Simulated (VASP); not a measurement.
Write the native input for VASP 6.6.1 that does the following.

* Task: relaxation of cell and atoms
* Functional: RPBE
* Dispersion: D4
* Potentials or basis: VASP PAW PBE potentials, release 64 (W_sv, O)
* Cutoff: 600 eV
* k mesh: 5 × 5 × 7
* Occupations: fermi-dirac, width 0.05 eV
* Spin: no spin polarisation
* Further INCAR settings: ALGO = Normal; EDIFF = 1e-06; IBRION = 2; EDIFFG = -0.02; NSW = 60; ISIF = 3

The structure of WO3 lies in POSCAR:

```
WO3
1.0
    5.3031000000      0.0000000000      0.0000000000
    0.0000000000      5.3031000000      0.0000000000
    0.0000000000      0.0000000000      3.9348000000
W O
2 6
Direct
    0.0000000000      0.5000000000      0.0664000000
    0.5000000000      0.0000000000      0.9336000000
    0.0000000000      0.5000000000      0.5060000000
    0.5000000000      0.0000000000      0.4940000000
    0.2500000000      0.2500000000      0.0000000000
    0.7500000000      0.2500000000      0.0000000000
    0.7500000000      0.7500000000      0.0000000000
    0.2500000000      0.7500000000      0.0000000000
```

These files were run (other wordings do the same):

INCAR

```
SYSTEM = WO3
ALGO = Normal ; EDIFF = 1E-6
EDIFFG = -0.02 ; ENCUT = 600
GGA = RP ; IBRION = 2
ISIF = 3 ; ISMEAR = -1
IVDW = 13 ; LASPH = .TRUE.
LCHARG = .FALSE. ; LREAL = .FALSE.
LWAVE = .FALSE. ; NELM = 100
NSW = 60 ; PREC = Accurate
SIGMA = 0.05
```

KPOINTS

```
k-points
0
G
  5 5 7
  0 0 0
```

Potentials or basis: VASP PAW PBE potentials, release 64 (W_sv, O).

The run is started by

```console
$ cat potpaw_PBE.64/W_sv/POTCAR potpaw_PBE.64/O/POTCAR > POTCAR
$ mpirun -np 1 vasp_std > vasp.out
```

Results of the run:

* Relaxed volume: 14.18 Å³/atom
* Relaxed cell: a = 5.347 Å, b = 5.347 Å, c = 3.968 Å, α = 90.00°, β = 90.00°, γ = 90.00°
* Space group after relaxing (to 0.05 Å): P4/nmm (No. 129)
* Energy gained by relaxing: 11.6 meV/atom
* Ionic steps: 12
* Pressure after relaxing: 0.0 GPa
* Largest force after relaxing: 0.008 eV/Å
* Band gap on the k mesh: 0.63 eV, indirect (least direct gap 0.64 eV)
* Dispersion energy per atom: -0.384 eV

Caveat: the PAW data sets were made with another functional, which shifts forces and pressure a little; spin-orbit coupling is left out, which moves the levels of the heavy elements; an odd mesh through Γ misses points on the zone boundary, where band edges often lie.

It took 4.6 min on 1 thread of Intel(R) Xeon(R) 6975P-C (Granite Rapids), on a shared host, peak memory 0.3 GiB.
